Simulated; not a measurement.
The system is MnPt.

```
Pt Mn
1.0
     2.83000    0.00000    0.00000
     0.00000    2.83000    0.00000
     0.00000    0.00000    3.66000
Pt Mn
1 1
Direct
  0.50000 0.50000 0.50000
  0.00000 0.00000 0.00000
```

- Program: an electronic-structure code
- Task: single point
- Functional: PBEsol
- Potentials or basis: built-in PAW
- Cutoff: 420 eV (not typed: the program's choice for these potentials)
- k mesh: 9 × 9 × 7
- Occupations: fermi-dirac, width 0.05 eV
- Spin: collinear spin, ferromagnetic start
- Starting moments: [0.0, 4.0] μB

On this cell: pressure -4.1 GPa; largest force under 0.003 eV/Å; net moment 4.13 μB per cell; site moments Pt +0.36; Mn +3.70 μB; band gap on the k mesh none (metal or under the smearing width).

The same run follows on a disturbed copy (atoms moved at random, drawn with an rms of 0.05 Å):

```
Pt Mn
1.0
     2.83000    0.00000    0.00000
     0.00000    2.83000    0.00000
     0.00000    0.00000    3.66000
Pt Mn
1 1
Cartesian
  1.4439 1.4354 1.8402
  0.0088 0.0120 -0.0332
```

Q: What changes?

A: The energy (extrapolated to zero smearing) moves by +3.8 meV/atom; pressure -3.9 GPa; largest force 0.320 eV/Å; net moment 4.14 μB per cell; site moments Pt +0.36; Mn +3.68 μB; band gap on the k mesh none (metal or under the smearing width).

Forces on the atoms (eV/Å):
```
Pt  -0.082 -0.034 -0.308
Mn   0.082  0.034  0.308
```

Stress tensor (GPa, compression positive):
```
-2.66  0.01  0.10
 0.01 -2.65  0.04
 0.10  0.04 -6.52
```

Caveats: the PAW data sets come from PBE, with cores solved anew for the run's functional, which leaves a small shift of forces and pressure.

Of two timed runs behind this (PBEsol single point; inputs of 2 atoms), the shorter took 10 s of wall time and the longer 50 s, on one thread of Intel Xeon at 2.3 GHz. Launch command: `dft run input.yaml --threads 1 --pin off --max-ram 3584MiB --backend cpu --events-out ev --progress --plain --runs-dir out`. The hosts were shared, and the program was a development build.
